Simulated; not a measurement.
# TiPd (P4/mmm): convergence with wavefunction cutoff

Aim: find how far wavefunction cutoff must go before the results for TiPd settle, at r2SCAN. This setting moves, with any that are tied to it; all else stays.

Program: an electronic-structure code. These are calculated values, not measurements. Logs are shortened: lines on timing, memory, paths and dates and some standing lists are left out, and cuts for length are marked.

## (1) The crystal as given

Symmetry: P4/mmm, No. 123, tetragonal system. The conventional cell has a = 2.815 Å, b = 2.815 Å, c = 3.866 Å, α = 90.00°, β = 90.00°, γ = 90.00°. Pd (site symmetry 4/mmm) is surrounded by 8 Ti at 2.77 Å and 4 Pd at 2.81 Å. Ti (site symmetry 4/mmm) is surrounded by 8 Pd at 2.77 Å and 4 Ti at 2.81 Å.

The cell comes from a database or a generator and needn't be the stable form of this composition.

## (2) With wavefunction cutoff 400 eV

The input, input.yaml:

```yaml
crystal:
  lattice:
    - [2.81470904, 0.0, 0.0]
    - [0.0, 2.81470904, 0.0]
    - [0.0, 0.0, 3.86576424]
  atoms:
    - { symbol: Pd, position: [0.5, 0.5, 0.5] }
    - { symbol: Ti, position: [0.0, 0.0, 0.0] }
hamiltonian:
  xc: r2scan
  pseudopotentials: { kind: nc, source: spms }
kpoints:
  mp_grid: { grid: [8, 8, 6] }
scf:
  occupations: { method: gaussian, width: 0.05 }
output:
  forces: true
  stress: true
  eigenvalues: true
basis:
  ecutwfc: "400 eV"
```

Potentials or basis: SPMS NC.

Launch:

```console
> dft run input.yaml --threads 2 --pin off --max-ram 5632MiB --backend cpu --events-out ev --progress --plain --runs-dir out
```

Wall time 1.8 s (2 threads of Arm Neoverse V2, shared host); peak memory 0.27 GiB.

What came out:

```
Free energy            : -5262.3904 eV
Pressure               : 1.2 GPa
Band gap on the k mesh : none (metal or under the smearing width)
```

## (3) With wavefunction cutoff 500 eV

input.yaml: that of step 2 with these lines changed.

```diff
@@ -20,2 +20,2 @@
 basis:
-  ecutwfc: "400 eV"
+  ecutwfc: "500 eV"
```

Potentials or basis: SPMS NC.

Launch:

```console
> dft run input.yaml --threads 2 --pin off --max-ram 5632MiB --backend cpu --events-out ev --progress --plain --runs-dir out
```

Wall time 2.9 s (2 threads of Arm Neoverse V2, shared host); peak memory 0.31 GiB.

What came out:

| Property | Result |
| --- | --- |
| Free energy | -5267.7192 eV |
| Pressure | -2.1 GPa |
| Band gap on the k mesh | none (metal or under the smearing width) |

## (4) With wavefunction cutoff 600 eV

input.yaml: that of step 3 with these lines changed.

```diff
@@ -20,2 +20,2 @@
 basis:
-  ecutwfc: "500 eV"
+  ecutwfc: "600 eV"
```

Launch:

```console
> dft run input.yaml --threads 2 --pin off --max-ram 5632MiB --backend cpu --events-out ev --progress --plain --runs-dir out
```

It took 3.4 s on 2 threads of Arm Neoverse V2, shared host; peak memory 0.34 GiB.

Results:

| Quantity | Value |
| --- | --- |
| Free energy | -5268.4970 eV |
| Pressure | -1.5 GPa |
| Band gap on the k mesh | none (metal or under the smearing width) |

## (5) With wavefunction cutoff 700 eV

input.yaml: that of step 4 with these lines changed.

```diff
@@ -20,2 +20,2 @@
 basis:
-  ecutwfc: "600 eV"
+  ecutwfc: "700 eV"
```

Launch:

```console
> dft run input.yaml --threads 2 --pin off --max-ram 5632MiB --backend cpu --events-out ev --progress --plain --runs-dir out
```

Wall time 4.9 s (2 threads of Arm Neoverse V2, shared host); peak memory 0.37 GiB.

What came out:

```yaml
Free_energy: -5268.5564 eV
Pressure: -1.5 GPa
Band_gap_on_the_k_mesh: none (metal or under the smearing width)
```

## (6) With wavefunction cutoff 850 eV

input.yaml: that of step 5 with these lines changed.

```diff
@@ -20,2 +20,2 @@
 basis:
-  ecutwfc: "700 eV"
+  ecutwfc: "850 eV"
```

Potentials or basis: SPMS NC.

Launch:

```console
> dft run input.yaml --threads 2 --pin off --max-ram 5632MiB --backend cpu --events-out ev --progress --plain --runs-dir out
```

It took 5.6 s on 2 threads of Arm Neoverse V2, shared host; peak memory 0.41 GiB.

The run converged. Its results:

| Property | Result |
| --- | --- |
| Free energy | -5268.5597 eV |
| Pressure | -1.5 GPa |
| Band gap on the k mesh | none (metal or under the smearing width) |

## (7) With wavefunction cutoff 1000 eV

input.yaml: that of step 6 with these lines changed.

```diff
@@ -20,2 +20,2 @@
 basis:
-  ecutwfc: "850 eV"
+  ecutwfc: "1000 eV"
```

Launch:

```console
> dft run input.yaml --threads 2 --pin off --max-ram 5632MiB --backend cpu --events-out ev --progress --plain --runs-dir out
```

Run time: 6 s. Hardware: 2 threads of Arm Neoverse V2, shared host; peak memory 0.44 GiB.

The run converged. Its results:

```
Free energy            : -5268.5604 eV
Pressure               : -1.5 GPa
Band gap on the k mesh : none (metal or under the smearing width)
```

## (8) With wavefunction cutoff 1200 eV

input.yaml: that of step 7 with these lines changed.

```diff
@@ -20,2 +20,2 @@
 basis:
-  ecutwfc: "1000 eV"
+  ecutwfc: "1200 eV"
```

Launch:

```console
> dft run input.yaml --threads 2 --pin off --max-ram 5632MiB --backend cpu --events-out ev --progress --plain --runs-dir out
```

Run time: 8.2 s. Hardware: 2 threads of Arm Neoverse V2, shared host; peak memory 0.49 GiB.

It converged, with:

```
Free energy            : -5268.5610 eV
Pressure               : -1.5 GPa
Band gap on the k mesh : none (metal or under the smearing width)
```

## (9) With wavefunction cutoff 1400 eV

input.yaml: that of step 8 with these lines changed.

```diff
@@ -20,2 +20,2 @@
 basis:
-  ecutwfc: "1200 eV"
+  ecutwfc: "1400 eV"
```

Potentials or basis: SPMS NC.

Launch:

```console
> dft run input.yaml --threads 2 --pin off --max-ram 5632MiB --backend cpu --events-out ev --progress --plain --runs-dir out
```

Run time: 10 s. Hardware: 2 threads of Arm Neoverse V2, shared host; peak memory 0.58 GiB.

Results (log left out):

| Item | Value |
| --- | --- |
| Free energy | -5268.5613 eV |
| Pressure | -1.5 GPa |
| Band gap on the k mesh | none (metal or under the smearing width) |

## (10) With wavefunction cutoff 1700 eV

input.yaml: that of step 9 with these lines changed.

```diff
@@ -20,2 +20,2 @@
 basis:
-  ecutwfc: "1400 eV"
+  ecutwfc: "1700 eV"
```

Potentials or basis: SPMS NC.

Launch:

```console
> dft run input.yaml --threads 2 --pin off --max-ram 5632MiB --backend cpu --events-out ev --progress --plain --runs-dir out
```

What it wrote:

```text
Warning: hamiltonian.xc reads the kinetic-energy density τ on the library's norm-conserving files, and those of Pd, Ti were made for PBE. This build holds files of Pd, Ti that were made for r²SCAN, which a deck under this functional can read where it names no table (hamiltonian.pseudopotentials.accuracy or source), types no xc_functional and has no exact exchange, max_exx_coeff or level of output.embedding that keeps them out. To compare such runs, type hamiltonian.pseudopotentials: {kind: paw, frozen_core: stored} on both or, where PAW refuses one, {kind: nc, accuracy: standard}
Warning: RAYON_NUM_THREADS=2 ignored (pool sized by the plan → 2); use --threads N
Engine: dft, aarch64-unknown-linux-gnu
Pseudopotentials: kind: nc
Pseudopotential: Pd, nc, valence charge 18, recommended cutoff 653.073269903712 eV (normal), Pd.nc.paw
Pseudopotential: Ti, nc, valence charge 12, recommended cutoff 707.4960423956879 eV (normal), Ti.nc.paw
Functional definition: r2SCAN
  parameter k0 = 0.174
  parameter k1 = 0.065
  parameter a1 = 4.9479
  exchange = r2scan_x(k0 = k0, k1 = k1, a1 = a1)
  correlation = r2scan_c
Crystal: 2 atoms, lattice volume = 30.627 Å³
Basis set: ecut = 1700 eV, 4869 PW (Γ), exchange–correlation on 160×160×216 points (64 copies of the dense FFT grid, shifted against one another)
Bands: 19, of which v1, the nominal top of the filled ones, is band 15 counted from 1 (14 counted from 0)
Symmetry: 16 space group operations
Space group: P4/mmm (ITA 123), of the structure as read, at distance tolerance 3.1e-5 Å
k-points: 60 of 384
Non-local potential: Pd, projectors of the file, l = 0: 2, l = 1: 2, l = 2: 2
Non-local potential: Ti, projectors of the file, l = 0: 2, l = 1: 2, l = 2: 2
Initial density: superposition of atomic densities (chi_scale 0.1, normalization cell, long waves kept (reshape's long-wave potential 0.00 eV rms))
Initial wavefunctions: pseudopotential atomic-orbital guess
Functional: x = r2scan, c = r2scan; τ floored in thin density (d = 2e-4 eV/Å³)
SCF iter   1: F=—  HF=-5281.113787 eV  |F-HF|=—  |Δ(HF+E_count)|=         —  Δρ=5.82e-1  dr2=1.91e2  dr2_τ=8.35e1  ethr=3.10e-3  ⟨swp⟩=5.0  Hψ=4700  notcnv=0
preconditioner: auto → none  [metal: Δε(μ)=0.010 eV  Ē_g=4.062 eV  σ=0.050 eV  W_gap=0.11  n_scr=6 (ndim 8)  ℏωp=25.1 eV  f_vac=0.000  D(μ)=2.62/eV (n_scr^D=28)  sad-step TF]
SCF iter   2: F=—  HF=-5276.788733 eV  |F-HF|=—  |Δ(HF+E_count)|=    4.33e0  Δρ=2.93e-1  dr2=3.51e1  dr2_τ=1.68e2  ethr=3.10e-3  ⟨swp⟩=4.1  Hψ=3507  notcnv=0  defer=23
SCF iter   3: F=—  HF=-5270.682368 eV  |F-HF|=—  |Δ(HF+E_count)|=    6.11e0  Δρ=1.54e-1  dr2=1.14e1  dr2_τ=5.79e0  ethr=3.10e-3  ⟨swp⟩=3.1  Hψ=2954  notcnv=0  defer=14
SCF iter   4: F=—  HF=-5268.557204 eV  |F-HF|=—  |Δ(HF+E_count)|=    2.13e0  Δρ=2.83e-2  dr2=9.17e-2  dr2_τ=2.20e-1  ethr=3.10e-3  ⟨swp⟩=3.0  Hψ=2894  notcnv=0  defer=8
SCF iter   5: F=—  HF=-5268.558384 eV  |F-HF|=—  |Δ(HF+E_count)|=   1.18e-3  Δρ=1.32e-2  dr2=1.63e-2  dr2_τ=4.33e-3  ethr=3.06e-4  ⟨swp⟩=2.1  Hψ=1815  notcnv=0  defer=9
SCF iter   6: F=—  HF=-5268.562742 eV  |F-HF|=—  |Δ(HF+E_count)|=   4.36e-3  Δρ=4.66e-3  dr2=7.46e-3  dr2_τ=6.10e-3  ethr=5.42e-5  ⟨swp⟩=2.5  Hψ=2023  notcnv=0  defer=9
SCF iter   7: F=—  HF=-5268.562082 eV  |F-HF|=—  |Δ(HF+E_count)|=   6.60e-4  Δρ=2.06e-3  dr2=2.11e-3  dr2_τ=2.30e-4  ethr=2.49e-5  ⟨swp⟩=1.2  Hψ=1154  notcnv=0  defer=9
SCF iter   8: F=—  HF=-5268.561870 eV  |F-HF|=—  |Δ(HF+E_count)|=   2.12e-4  Δρ=8.89e-4  dr2=4.40e-4  dr2_τ=1.06e-4  ethr=7.03e-6  ⟨swp⟩=1.1  Hψ=1136  notcnv=0  defer=9
SCF iter   9: F=—  HF=-5268.561821 eV  |F-HF|=—  |Δ(HF+E_count)|=   4.88e-5  Δρ=2.92e-4  dr2=4.80e-5  dr2_τ=1.38e-5  ethr=1.47e-6  ⟨swp⟩=1.6  Hψ=1171  notcnv=0  defer=9
SCF iter  10: F=—  HF=-5268.561817 eV  |F-HF|=—  |Δ(HF+E_count)|=   3.99e-6  Δρ=3.31e-5  dr2=5.13e-7  dr2_τ=1.24e-7  ethr=1.60e-7  ⟨swp⟩=1.8  Hψ=1399  notcnv=0  defer=9
SCF iter  11: F=-5268.561817 eV  HF=-5268.561817 eV  |F-HF|=7.55e-8  |Δ(HF+E_count)|=   2.11e-8  Δρ=1.31e-5  dr2=8.32e-8  dr2_τ=5.47e-8  ethr=3.33e-10  ⟨swp⟩=6.7  Hψ=5149  notcnv=0
SCF 1 converged in 11 iterations: F = -5268.561817 eV  dr2 = 8.32e-8
SCF converged after 11 iterations
Free energy (F): -5268.561817 eV
Harris-Foulkes:  -5268.561817 eV  (|F-HF|=7.55e-8)
Internal energy: -5268.558158 eV  (E = F + TS)
E sigma→0 (E₀):  -5268.559987 eV
Entropy (-TS):   -0.003659 eV (-1.830 meV/atom)
Fermi energy:    18.030938 eV
--- Per-component energies (eV) ---
  E_band       = -333.177811
  E_kinetic    = 1763.098754
  E_local      = -2913.987414  (includes V_loc(G=0)·N_el)
  E_nonlocal   = -501.436770
  E_hartree    = 1047.135829
  E_xc         = -819.221554
  E_vxc        = -832.065833  (∫ρ·V_xc dr)
  E_vtau       = 56.950367  (kinetic-family band-sum trace: ∫τ·v_τ [+ j·A + Jᵃ·Aᵃ] dr)
  E_ewald      = -3844.147002
  E_smearing   = -0.003659  (= −TS)
  E_closure    = 0.000000  (closes the sum)
  Σ components = -5268.561817   (vs F -5268.561817, Δ=0.00e0)
--- Forces (eV/Å), atoms counted from 1 ---
  atom   1  Pd     0.00000000     0.00000000     0.00000000
  atom   2  Ti     0.00000000     0.00000000     0.00000000
  max |Σ_I F_I| component: 1.28e-29 eV/Å
--- Stress (GPa, compression-positive) ---
       -1.061320       0.000000       0.000000
        0.000000      -1.061320       0.000000
        0.000000       0.000000      -2.285552
  P = ⅓ Tr σ = -1.4694 GPa (-14.694 kbar)
--- Band table (eV; the first three rows and the last of 60) ---
  k-point 0: bands = ["-70.5198", "-42.3732", "-34.9107", "-34.7406", "-34.7406", "-17.0801", "-16.7572", "-16.7572", "10.0217", "12.3150", "12.5358", "14.8934", "14.8934", "15.9755", "17.5238", "18.7511", "20.9300", "20.9300", "21.0059"]
  k-point 1: bands = ["-70.5198", "-42.3736", "-34.9101", "-34.7405", "-34.7405", "-17.0887", "-16.7577", "-16.7577", "10.3714", "12.4577", "12.6100", "14.9539", "14.9539", "15.9910", "17.3639", "18.1606", "20.2458", "20.6470", "20.6470"]
  k-point 2: bands = ["-70.5198", "-42.3746", "-34.9088", "-34.7402", "-34.7402", "-17.1058", "-16.7587", "-16.7587", "11.2755", "12.7716", "12.8295", "15.0859", "15.0859", "16.0226", "16.3978", "17.0364", "19.4862", "20.1218", "20.1218"]
  k-point 59: bands = ["-70.4917", "-42.2601", "-34.9024", "-34.9024", "-34.8772", "-17.1795", "-17.1795", "-16.9976", "12.6316", "13.4642", "13.4642", "15.4072", "15.6440", "16.8520", "16.8520", "17.0435", "20.3098", "22.0660", "26.6969"]
```

It took 11 s on 2 threads of Arm Neoverse V2, shared host; peak memory 0.69 GiB.

What came out:

* Free energy: -5268.5618 eV
* Pressure: -1.5 GPa
* Band gap on the k mesh: none (metal or under the smearing width)

## (11) The series at a glance

| wavefunction cutoff | energy less the tightest run, at zero smearing (meV/atom) | pressure (GPa) | SCF cycles | CPU time (s) | peak memory (GiB) |
| --- | --- | --- | --- | --- | --- |
| 400 eV | 3085.43 | 1.15 | 11 | 3.5 | 0.27 |
| 500 eV | 421.23 | -2.06 | 11 | 5.7 | 0.31 |
| 600 eV | 32.41 | -1.48 | 11 | 6.7 | 0.34 |
| 700 eV | 2.73 | -1.47 | 11 | 9.6 | 0.37 |
| 850 eV | 1.08 | -1.46 | 11 | 11 | 0.41 |
| 1000 eV | 0.72 | -1.46 | 11 | 12 | 0.44 |
| 1200 eV | 0.41 | -1.46 | 11 | 16 | 0.49 |
| 1400 eV | 0.26 | -1.47 | 11 | 21 | 0.58 |
| 1700 eV | 0.00 | -1.47 | 11 | 22 | 0.69 |

Against the tightest run, the energy stays within 1 meV/atom from 1000 eV on; the pressure stays within 0.1 GPa from 600 eV on. The tightest run that finished is the yardstick and may itself not be fully converged.

Caveats: the meta-GGA runs on potentials made for a GGA; the potentials were made for another functional, which shifts forces and pressure.
